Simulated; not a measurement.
Runs of the program on FeAs2 (Lollingite). It takes space group Pnnm (No. 58, orthorhombic). Conventional cell: a = 5.301 Å, b = 5.986 Å, c = 2.882 Å, α = 90.00°, β = 90.00°, γ = 90.00°. As (site symmetry m) has 3 Fe at 2.36 to 2.39 Å and 1 As at 2.49 Å as nearest neighbours. Around Fe (site symmetry 2/m) lie 6 As at 2.36 to 2.39 Å.

```csv
spin,fixed moment (μB),pressure (GPa),moment (μB),largest force (eV/Å)
"collinear, ferromagnetic start",7.5,25.3,7.50,(c)
"collinear, program default start",0.0,0.3,0.00,0.26
"collinear, ferromagnetic start",4.5,12.9,4.50,0.36
"collinear, ferromagnetic start",12.0,45.5,12.00,0.77
"collinear, ferromagnetic start",6.0,(d),6.00,0.35
"collinear, ferromagnetic start",1.5,2.6,1.50,(a)
"collinear, ferromagnetic start",9.0,31.4,9.00,1.12
"collinear, ferromagnetic start",3.0,7.1,3.00,(b)
```

Alike in all rows: task single point; level PBE; potentials or basis built-in PAW; cell as given; k mesh 4 × 4 × 8; cutoff (eV) 420; smearing fermi-dirac 0.05 eV.

Question: Fill in the values left out.

Answer: (a) 0.33; (b) 0.41; (c) 0.67; (d) 19.1.

Caveats: the total moment is fixed, so each spin has its own Fermi level; the thresholds are loose for stress; the pressure on the cell as given is tens of GPa (some runs); forces of over 1 eV/Å show positions far from the minimum, so gaps and moduli don't describe the material at rest (some runs).

Time and hardware: 8 timed runs behind this (PBE single point; inputs of 6 atoms) took 10 to 21 s of wall time each (median 17 s), on 2 threads of Intel Xeon Platinum 8488C (Sapphire Rapids). Launch command: `dft run input.yaml --threads 2 --pin off --max-ram 5632MiB --backend cpu --events-out ev --progress --plain --runs-dir out`. The hosts were shared with other jobs. The program was a development build.
